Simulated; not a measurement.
# Notes on Ag3Sn

```
Ag Sn
1.0
     5.91439    0.00000    0.00000
     0.00000    4.73726    0.00000
     0.00000    0.00000    5.13773
Ag Sn
6 2
Direct
  0.00000 0.25000 0.66310
  0.50000 0.25000 0.66310
  0.50000 0.75000 0.33690
  0.00000 0.75000 0.33690
  0.25000 0.75000 0.82770
  0.75000 0.25000 0.17230
  0.25000 0.25000 0.16870
  0.75000 0.75000 0.83130
```

Single point with PBE, no spin polarisation. Cutoff 420 eV, PAW datasets, 5×6×5 Γ-centred k mesh, cold filling (width 0.0105 eV).

**Question.** What happens at the Fermi level?

**Answer.** It is a metal, with about 2 states/eV a cell as the mean within 0.25 eV of the Fermi level, mostly Sn p (48 %), Ag s (18 %) and Ag d (15 %).

**Question.** What does the stress say?

**Answer.** The pressure is 7.3 GPa (compression positive), so with the atoms held at these fractions the cell would first expand.

**Question.** Where is the largest force?

**Answer.** The largest is on Ag1 (and as large on other atoms): 0.06 eV/Å, components (-0.04, 0.00, 0.04). It makes 115° with the line to a nearest neighbour, Ag4 at 2.90 Å.

**Question.** What do density and ELF say about some of the short contacts?

**Answer.** Ag–Ag at 2.90 Å: least valence density 0.22 e/Å³ and ELF 0.17 there. Ag–Sn at 2.92 Å: least valence density 0.24 e/Å³ and ELF 0.28 there. These are pseudo-fields; inside the PAW spheres they differ from the all-electron ones.

**Question.** Is it stable against the elements?

**Answer.** 0.00 eV an atom against the elements' usual phases (free molecules for gases, crystals otherwise, with no correction for O₂ or N₂), too near zero to call. Relaxing would lower it.

Origin: a database entry at a rescaled volume.

The run behind this (8 atoms in its input) took 3.1 min of wall time on one thread (processor not recorded). The program was a development build.
